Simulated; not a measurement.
Input file:

```yaml
crystal:
  lattice:
    - [-2.3589888938, 2.3589888938, 7.3050849654]
    - [2.3589888938, -2.3589888938, 7.3050849654]
    - [2.3589888938, 2.3589888938, -7.3050849654]
  atoms:
    - { symbol: Ba, position: [0.0, 0.0, 0.0] }
    - { symbol: Ba, position: [0.75, 0.25, 0.5] }
    - { symbol: Ge, position: [0.4161830706, 0.4161830706, 0.0] }
    - { symbol: Ge, position: [0.1661830706, 0.6661830706, 0.5] }
    - { symbol: Ge, position: [0.3338169294, 0.8338169294, 0.5] }
    - { symbol: Ge, position: [0.5838169294, 0.5838169294, 0.0] }
basis:
  ecutwfc: 420
kpoints:
  mp_grid: { grid: [10, 10, 10] }
  band_path:
    path:
      - [[0.0, 0.0, 0.0], [0.0, 0.0, 0.5], [0.25, 0.25, 0.25], [0.0, 0.5, 0.0], [0.0, 0.0, 0.0], [0.5, 0.5, -0.5], [0.27607001, 0.72392999, -0.27607001]]
      - [[-0.27607001, 0.27607001, 0.27607001], [0.0, 0.0, 0.0]]
      - [[0.0, 0.0, 0.5], [-0.05214003, 0.05214003, 0.5]]
      - [[0.5, 0.5, -0.05214003], [0.5, 0.5, -0.5]]
    npoints: 14
hamiltonian:
  xc: pbesol
scf:
  occupations: { method: gaussian, width: 0.1 }
  n_extra_bands: 15
output:
  forces: true
  stress: true
  eigenvalues: true
  populations: true
  dos: { projected: true, de: 0.02, nscf_kmesh: { grid: [15, 15, 15] } }
  bader: true
  write_density: true
  write_potential: true
  elf: true
  volumetric_format: npy
```

Command:
```bash
dft run input.yaml --threads 1 --pin off --max-ram 2560MiB --backend cpu --events-out ev --progress --plain --runs-dir out
```

Theory: DFT PBEsol, scalar-relativistic, plane waves, PAW.

From the run's log, abridged (iterations and final results):

```
SCF iter   1: F=—  HF=-28742.613644 eV  |F-HF|=—  |Δ(HF+E_count)|=         —  Δρ=2.26e-3  dr2=1.64e-2  ethr=1.77e-3  ⟨swp⟩=8.4  Hψ=24690  notcnv=0  defer=192
SCF iter   2: F=—  HF=-28742.607864 eV  |F-HF|=—  |Δ(HF+E_count)|=   5.78e-3  Δρ=1.52e-3  dr2=9.26e-3  ethr=2.16e-5  ⟨swp⟩=2.3  Hψ=8521  notcnv=0  defer=233
SCF iter   3: F=—  HF=-28742.605500 eV  |F-HF|=—  |Δ(HF+E_count)|=   2.36e-3  Δρ=3.94e-4  dr2=5.87e-4  ethr=1.22e-5  ⟨swp⟩=2.0  Hψ=5530  notcnv=0  defer=233
SCF iter   4: F=—  HF=-28742.605427 eV  |F-HF|=—  |Δ(HF+E_count)|=   7.28e-5  Δρ=1.94e-4  dr2=9.64e-5  ethr=7.73e-7  ⟨swp⟩=2.0  Hψ=8180  notcnv=0  defer=233
SCF iter   5: F=—  HF=-28742.605370 eV  |F-HF|=—  |Δ(HF+E_count)|=   5.71e-5  Δρ=1.21e-4  dr2=2.68e-5  ethr=1.27e-7  ⟨swp⟩=2.0  Hψ=8194  notcnv=0  defer=233
SCF iter   6: F=—  HF=-28742.605356 eV  |F-HF|=—  |Δ(HF+E_count)|=   1.34e-5  Δρ=3.91e-5  dr2=3.35e-6  ethr=3.52e-8  ⟨swp⟩=2.0  Hψ=8164  notcnv=0  defer=233
SCF iter   7: F=—  HF=-28742.605355 eV  |F-HF|=—  |Δ(HF+E_count)|=   1.29e-6  Δρ=6.12e-6  dr2=1.13e-7  ethr=4.41e-9  ⟨swp⟩=2.0  Hψ=8186  notcnv=0  defer=233
SCF iter   8: F=-28742.605355 eV  HF=-28742.605355 eV  |F-HF|=1.60e-9  |Δ(HF+E_count)|=   2.60e-8  Δρ=1.38e-6  dr2=5.98e-9  ethr=1.32e-10  ⟨swp⟩=14.6  Hψ=40154  notcnv=0
SCF 1 converged in 8 iterations: F = -28742.605355 eV  dr2 = 5.98e-9
SCF converged after 8 iterations
Free energy (F): -28742.605355 eV
Harris-Foulkes:  -28742.605355 eV  (|F-HF|=1.60e-9)
Internal energy: -28742.592615 eV  (E = F + TS)
E sigma→0 (E₀):  -28742.598985 eV
Entropy (-TS):   -0.012740 eV (-2.123 meV/atom)
Fermi energy:    9.217750 eV
--- Per-component energies (eV) ---
  E_band       = -612.020543
  E_kinetic    = 784.662877
  E_local      = -10906.686894  (includes V_loc(G=0)·N_el)
  E_nonlocal   = 1791.696671
  E_hartree    = 4784.074594
  E_xc         = -635.563767
  E_vxc        = -532.608443  (∫ρ·V_xc dr)
  E_paw        = -18191.954441  (= ΣΔE_a)
  E_vpaw       = -1317.237046  (= ΣTr[D̂ρ^β])
  E_aug_tail   = 0.001153  (compensation charges beyond the density's cutoff)
  E_ewald      = -6372.797419
  E_core_change = 3.974611  (= ΣΔE_core)
  E_smearing   = -0.012740  (= −TS)
--- Forces (eV/Å), atoms counted from 1 ---
  atom   1  Ba     0.00000000     0.00000000     0.00000000
  atom   2  Ba     0.00000000     0.00000000     0.00000000
  atom   3  Ge     0.00000000     0.00000000     0.00016990
  atom   4  Ge     0.00000000     0.00000000     0.00016990
  atom   5  Ge     0.00000000     0.00000000    -0.00016990
  atom   6  Ge     0.00000000     0.00000000    -0.00016990
--- Stress (GPa, compression-positive) ---
        0.002149       0.000000       0.000000
        0.000000       0.002149       0.000000
        0.000000       0.000000       0.001271
  P = ⅓ Tr σ = 0.0019 GPa (0.019 kbar)
--- Band table (eV; the first three rows and the last of 102) ---
  k-point 0: bands = ["-18.1278", "-18.0821", "-15.1157", "-15.0978", "-15.0570", "-15.0570", "-15.0237", "-14.9850", "-14.9846", "-14.9846", "-14.9766", "-14.9729", "-14.9359", "-14.9115", "-14.9001", "-14.8968", "-14.8968", "-14.8863", "-14.8863", "-14.8785", "-14.8370", "-14.8258", "-3.8830", "-3.3672", "-3.3672", "-3.3494", "-3.3494", "-3.1831", "-1.5872", "0.9420", "1.1424", "5.8120", "6.6614", "6.6614", "7.6512", "7.9298", "7.9298", "8.4674", "10.0677", "10.1924", "11.2867", "11.6410", "11.6410", "12.1651", "12.3854", "12.3854", "12.5162", "13.1503", "13.1503", "13.3201", "13.3763", "14.0121", "15.6611"]
  k-point 1: bands = ["-18.1248", "-18.0816", "-15.1185", "-15.1006", "-15.0597", "-15.0536", "-15.0313", "-14.9926", "-14.9837", "-14.9776", "-14.9717", "-14.9669", "-14.9339", "-14.9142", "-14.9033", "-14.8979", "-14.8949", "-14.8843", "-14.8840", "-14.8771", "-14.8373", "-14.8259", "-3.8456", "-3.4556", "-3.4016", "-3.3966", "-3.3742", "-3.1788", "-1.3745", "0.9486", "1.1575", "5.1997", "6.1435", "7.3899", "7.4219", "7.7743", "8.0213", "9.1052", "10.1314", "10.1844", "10.7133", "11.2434", "11.3609", "12.2694", "12.4489", "12.6401", "12.7862", "13.1250", "13.4292", "13.8695", "14.5490", "14.5736", "15.6198"]
  k-point 2: bands = ["-18.1167", "-18.0807", "-15.1245", "-15.1079", "-15.0660", "-15.0455", "-15.0454", "-15.0012", "-14.9798", "-14.9685", "-14.9654", "-14.9546", "-14.9298", "-14.9197", "-14.9098", "-14.9006", "-14.8894", "-14.8800", "-14.8799", "-14.8740", "-14.8378", "-14.8267", "-3.7486", "-3.6258", "-3.4812", "-3.4561", "-3.4351", "-3.1804", "-0.9398", "1.0048", "1.0450", "4.4094", "5.6767", "6.7827", "7.5771", "8.1877", "8.4586", "9.2111", "10.1471", "10.4815", "10.6373", "10.8107", "10.9872", "12.8430", "13.1814", "13.3895", "13.5245", "13.5861", "13.6542", "14.6022", "14.9250", "15.5107", "15.6455"]
  k-point 101: bands = ["-18.1050", "-18.1050", "-15.1068", "-15.1068", "-15.0576", "-15.0576", "-15.0082", "-15.0082", "-14.9820", "-14.9820", "-14.9794", "-14.9794", "-14.9063", "-14.9063", "-14.9053", "-14.9053", "-14.8984", "-14.8984", "-14.8788", "-14.8788", "-14.8321", "-14.8321", "-3.5991", "-3.5991", "-3.4378", "-3.4378", "-3.2767", "-3.2767", "-0.7345", "-0.7345", "3.5604", "3.5604", "6.7125", "6.7125", "7.8904", "7.8904", "7.9349", "7.9349", "10.4220", "10.4220", "11.1699", "11.1699", "12.3376", "12.3376", "12.6292", "12.6292", "14.2851", "14.2851", "14.3640", "14.3640", "14.4362", "14.4362", "14.7099"]
--- Löwdin populations: 6 sites ---
  site symbol q [e]
     0     Ba      8.2697
     1     Ba      8.2697
     2     Ge     14.6584
     3     Ge     14.6584
     4     Ge     14.6584
     5     Ge     14.6584
  spilling = 0.010883 (of n_electrons = 76.000000)
--- Bader charges: 6 sites ---
  site symbol charge [e]  shift [e]
     0     Ba      1.1252     0.0000
     1     Ba      1.1253     0.0000
     2     Ge     -0.5626     0.0000
     3     Ge     -0.5626     0.0000
     4     Ge     -0.5626     0.0000
     5     Ge     -0.5626     0.0000
  estimated error of the sums over rays = 7.7e-4 e
```

The calculation finished and met its thresholds.

Time: 4.6 min on 1 thread of Arm Neoverse V1, on a shared host, peak memory 1.5 GiB.